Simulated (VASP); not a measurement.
# Rb3Bi (P6_3/mmc) in VASP: single point with PBE

Aim: the single point of Rb3Bi with PBE.

Everything below comes from runs of VASP 6.6.1. Logs are shortened: lines on timing, memory, paths and dates and some standing lists are left out, and cuts for length are marked.

### Step 1. The structure

The structure is hexagonal, space group P6_3/mmc (No. 194). The conventional cell has a = 6.482 Å, b = 6.482 Å, c = 11.479 Å, α = 90.00°, β = 90.00°, γ = 120.00°. Around Rb (site symmetry 3m) lie 4 Bi at 3.81 to 4.21 Å and 7 Rb at 3.87 to 4.21 Å. Around Rb (site symmetry -6m2) lie 3 Bi at 3.74 Å and 6 Rb at 4.21 Å. Bi (site symmetry -6m2) has 11 Rb at 3.74 to 4.21 Å as nearest neighbours.

The cell comes from a database or a generator and needn't be the stable form of this composition.

### Step 2. Single point, PBE

INCAR reads:

```
PREC = Accurate ; ENCUT = 520
EDIFF = 1E-7 ; ISMEAR = 0
SIGMA = 0.1 ; LREAL = False
LASPH = True ; NELM = 100
ALGO = Fast ; ISIF = 2
LWAVE = False ; LCHARG = False
GGA = PE ; NBANDS = 52
```

KPOINTS reads:

```
regular mesh
0
Gamma
  3 3 2
```

POSCAR reads:

```
Rb3Bi
1.0
    6.4821380000      0.0000000000      0.0000000000
   -3.2410690000      5.6136960000      0.0000000000
    0.0000000000      0.0000000000     11.4785790000
Rb Bi
6 2
Direct
    0.3333330000      0.6666670000      0.9184150000
    0.6666670000      0.3333330000      0.4184150000
    0.0000000000      0.0000000000      0.2500000000
    0.6666670000      0.3333330000      0.0815850000
    0.0000000000      0.0000000000      0.7500000000
    0.3333330000      0.6666670000      0.5815850000
    0.6666670000      0.3333330000      0.7500000000
    0.3333330000      0.6666670000      0.2500000000
```

Potentials or basis: VASP PAW PBE potentials, release 64 (Rb_sv, Bi_d).

Started as:

```sh
cat potpaw_PBE.64/Rb_sv/POTCAR potpaw_PBE.64/Bi_d/POTCAR > POTCAR
mpirun -np 1 vasp_std > vasp.out
```

OUTCAR:

```text
PREC = Accurate
   ENCUT = 520
   EDIFF = 1E-7
   ISMEAR = 0
   LREAL = False
   LASPH = True
   NELM = 100
   ISIF = 2
   GGA = PE

 ion  position               nearest neighbor table
   1  0.333  0.667  0.918-   8 3.81   6 3.87   4 4.18   4 4.18   4 4.18   7 4.21   5 4.21   7 4.21
                             5 4.21   5 4.21   7 4.21   3 5.34   3 5.34   3 5.34
   2  0.667  0.333  0.418-   7 3.81   4 3.87   6 4.18   6 4.18   6 4.18   8 4.21   3 4.21   8 4.21
                             3 4.21   3 4.21   8 4.21   5 5.34   5 5.34   5 5.34
   3  0.000  0.000  0.250-   8 3.74   8 3.74   8 3.74   2 4.21   4 4.21   4 4.21   2 4.21   4 4.21
                             2 4.21   1 5.34   6 5.34   6 5.34   1 5.34   6 5.34   1 5.34   5 5.74
   4  0.667  0.333  0.082-   7 3.81   2 3.87   1 4.18   1 4.18   1 4.18   8 4.21   3 4.21   8 4.21
                             3 4.21   3 4.21   8 4.21   5 5.34   5 5.34   5 5.34
   5  0.000  0.000  0.750-   7 3.74   7 3.74   7 3.74   1 4.21   6 4.21   1 4.21   6 4.21   1 4.21
                             6 4.21   4 5.34   2 5.34   4 5.34   2 5.34   4 5.34   2 5.34   3 5.74
   6  0.333  0.667  0.582-   8 3.81   1 3.87   2 4.18   2 4.18   2 4.18   7 4.21   5 4.21   7 4.21
                             5 4.21   5 4.21   7 4.21   3 5.34   3 5.34   3 5.34
   7  0.667  0.333  0.750-   5 3.74   5 3.74   5 3.74   2 3.81   4 3.81   6 4.21   1 4.21   6 4.21
                             1 4.21   6 4.21   1 4.21
   8  0.333  0.667  0.250-   3 3.74   3 3.74   3 3.74   6 3.81   1 3.81   2 4.21   4 4.21   2 4.21
                             4 4.21   2 4.21   4 4.21

  LATTYP: Found a hexagonal cell.
 ALAT       =     6.4821380000
 C/A-ratio  =     1.7708013930

  Lattice vectors:

 A1 = (   6.4821380000,   0.0000000000,   0.0000000000)
 A2 = (  -3.2410690000,   5.6136960000,   0.0000000000)
 A3 = (   0.0000000000,   0.0000000000,  11.4785790000)

Analysis of symmetry for initial positions (statically):
=====================================================================
 Subroutine PRICEL returns:
 Original cell was already a primitive cell.

 Routine SETGRP: Setting up the symmetry group for a
 hexagonal supercell.

 Subroutine GETGRP returns: Found 24 space group operations
 (whereof 12 operations were pure point group operations)
 out of a pool of 24 trial point group operations.

The static configuration has the point symmetry D_3d.
 The point group associated with its full space group is D_6h.

Analysis of symmetry for dynamics (positions and initial velocities):
=====================================================================
 Subroutine PRICEL returns:
[... 111 lines left out ...]
   POTIM  = 0.5000    time-step for ionic-motion
   TEBEG  =    0.0;   TEEND  =   0.0 temperature during run
   PSTRESS=    0.0 pullay stress
   NELECT =      84.0000    total number of electrons
   NUPDOWN=      -1.0000    fix difference up-down
   EMIN   =  10.00;   EMAX   =-10.00  energy-range for DOS
   EFERMI =   0.00;   METHOD = LEGACY
   ISMEAR =     0;   SIGMA  =   0.10  broadening in eV -4-tet -1-fermi 0-gaus
   EFERMI_NEDOS =   21; number of points for ismear=-14 and -15
   IALGO  =     68    algorithm
   IMIX   =      4    mixing-type and parameters
     AMIX     =   0.40;   BMIX     =  1.00
     AMIX_MAG =   1.60;   BMIX_MAG =  1.00
  volume/ion in A,a.u.               =      52.21       352.34
  Fermi-wavevector in a.u.,A,eV,Ry     =   0.959142  1.812515 12.516721  0.919953
  Thomas-Fermi vector in A             =   2.088312
   LORBIT       =      0    0 simple, 1 ext, 2 COOP (PROOUT), +10 PAW based schemes
   GGA     = PE    functional components
   LHFCALC =     F    Hartree Fock is set to
   AEXX    =    0.0000 exact exchange contribution
   IVDW    =     0    specifies the selected vdW correction
   LEPSILON=     F    determine dielectric tensor
   LRPA    =     F    only Hartree local field effects (RPA)
 non-spin polarized calculation
 RMM-DIIS sequential band-by-band and
 Gauss-broadening in eV      SIGMA  =   0.10
  energy-cutoff  :      520.00
  volume of cell :      417.69
 maximum number of plane-waves:     11304
   NGX = 25   NGY = 25   NGZ = 43

 number of electron      84.0000002 magnetization

 Free energy of the ion-electron system (eV)
  ---------------------------------------------------
  ext. energy  EPLUGINS =         0.00000000
  ---------------------------------------------------
  free energy    TOTEN  =       -16.09009674 eV

  energy without entropy =      -16.07415159  energy(sigma->0) =      -16.08212416

 E-fermi :   1.1233     XC(G=0):  -7.0160

 val. band max:        1.0254371595   @ k =   0.3333   0.0000   0.0000
 cond. band min:       2.0809269266   @ k =   0.0000   0.0000   0.5000
 fundamental gap:      1.0554897670
 Fermi energy:         1.1232769402

 k-point     1 :       0.0000    0.0000    0.0000
  band No.  band energies     occupation
      1     -26.8119      2.00000
      2     -26.7913      2.00000
      3     -26.7888      2.00000
      4     -26.7682      2.00000
      5     -26.5298      2.00000
      6     -26.5297      2.00000
[... 319 lines left out ...]
     51       4.8447      0.00000
     52       4.8679      0.00000

------------------------ aborting loop because EDIFF is reached ----------------------------------------

  FORCE on cell =-STRESS in cart. coord.  units (eV):
  Direction    XX          YY          ZZ          XY          YZ          ZX
  --------------------------------------------------------------------------------------
  -------------------------------------------------------------------------------------
  Total        0.6703923      0.6703922      0.6772457      0.0000000      0.0000000      0.0000000
  in kB        2.5714867      2.5714865      2.5977753      0.0000000      0.0000000      0.0000000
  external PRESSURE =       2.5802495 kB  Pullay stress =       0.0000000 kB

 VOLUME and BASIS-vectors are now :
 -----------------------------------------------------------------------------
  energy-cutoff  :      520.00
  volume of cell :      417.69
      direct lattice vectors                 reciprocal lattice vectors
     6.482138000  0.000000000  0.000000000     0.154270088  0.089067880  0.000000000
    -3.241069000  5.613696000  0.000000000     0.000000000  0.178135759  0.000000000
     0.000000000  0.000000000 11.478579000     0.000000000  0.000000000  0.087118798

 POSITION                                       TOTAL-FORCE (eV/Angst)
 -----------------------------------------------------------------------------------
     -0.00000      3.74247     10.54210        -0.000000      0.000000      0.020513
      3.24107      1.87123      4.80281        -0.000000      0.000000      0.020513
      0.00000      0.00000      2.86964         0.000000      0.000000      0.000000
      3.24107      1.87123      0.93648         0.000000     -0.000000     -0.020513
      0.00000      0.00000      8.60893         0.000000     -0.000000      0.000000
     -0.00000      3.74247      6.67577         0.000000     -0.000000     -0.020513
      3.24107      1.87123      8.60893        -0.000000      0.000000      0.000000
     -0.00000      3.74247      2.86964         0.000000     -0.000000      0.000000
 -----------------------------------------------------------------------------------
    total drift:                               -0.001331      0.000768     -0.000020

  FREE ENERGIE OF THE ION-ELECTRON SYSTEM (eV)
  ---------------------------------------------------
  free  energy   TOTEN  =       -16.0900967367 eV

  energy  without entropy=      -16.0741515855  energy(sigma->0) =      -16.08212416
```

OSZICAR:

```text
N       E                     dE             d eps       ncg     rms          rms(c)
DAV:   1     0.739944357713E+03    0.73994E+03   -0.37835E+04   672   0.142E+03
DAV:   2     0.581708032138E+02   -0.68177E+03   -0.66687E+03   744   0.345E+02
DAV:   3    -0.152805014646E+02   -0.73451E+02   -0.73266E+02   840   0.128E+02
DAV:   4    -0.183964524453E+02   -0.31160E+01   -0.31061E+01   924   0.311E+01
[... 17 lines left out ...]
RMM:  22    -0.160900960524E+02   -0.49330E-06   -0.49318E-06  1027   0.646E-03    0.134E-04
RMM:  23    -0.160900963536E+02   -0.30121E-06   -0.29936E-06   968   0.511E-03    0.150E-04
RMM:  24    -0.160900965484E+02   -0.19474E-06   -0.18881E-06   898   0.405E-03    0.141E-04
RMM:  25    -0.160900966660E+02   -0.11761E-06   -0.11063E-06   787   0.326E-03    0.107E-04
RMM:  26    -0.160900967367E+02   -0.70702E-07   -0.80412E-07   713   0.280E-03
   1 F= -.16090097E+02 E0= -.16082124E+02  d E =-.159452E-01
```

stdout:

```text
POSCAR found type information on POSCAR RbBi
 POSCAR found :  2 types and       8 ions
 scaLAPACK will be used
[... 17 lines left out ...]
WARNING in EDDRMM: call to ZHEGV failed, returncode =   8  4     35
 num prob  num prob  num prob  num prob  num prob  num prob  num prob  num prob  num prob  num prob  num prob  num prob  num prob  num prob  num prob  num prob  num prob  num prob  num prob  num prob  num prob  num prob RMM:  25    -0.160900966660E+02   -0.11761E-06   -0.11063E-06   787   0.326E-03    0.107E-04
 num prob  num prob  num prob  num prob  num prob  num prob  num prob  num prob  num prob  num prob  num prob  num prob  num prob  num prob  num prob  num prob  num prob  num prob RMM:  26    -0.160900967367E+02   -0.70702E-07   -0.80412E-07   713   0.280E-03
```

Wall time 9.2 min (1 thread of AMD EPYC 7R13 (Zen 3), shared host); peak memory 0.49 GiB.

What came out:

| Property | Result |
| --- | --- |
| Free energy | -16.0901 eV |
| Pressure | 0.3 GPa |
| Largest force | 0.021 eV/Å |
| Band gap on the k mesh | none (metal or under the smearing width) |

Forces in eV/Å, atoms in the order of the input:
```
Rb   0.000  0.000  0.021
Rb   0.000  0.000  0.021
Rb   0.000  0.000  0.000
Rb   0.000  0.000 -0.021
Rb   0.000  0.000  0.000
Rb   0.000  0.000 -0.021
Bi   0.000  0.000  0.000
Bi   0.000  0.000  0.000
```

Caveat: the k mesh is coarse (spacing up to 0.37 Å⁻¹), so the values aren't converged; spin-orbit coupling is left out, which moves the levels of the heavy elements.
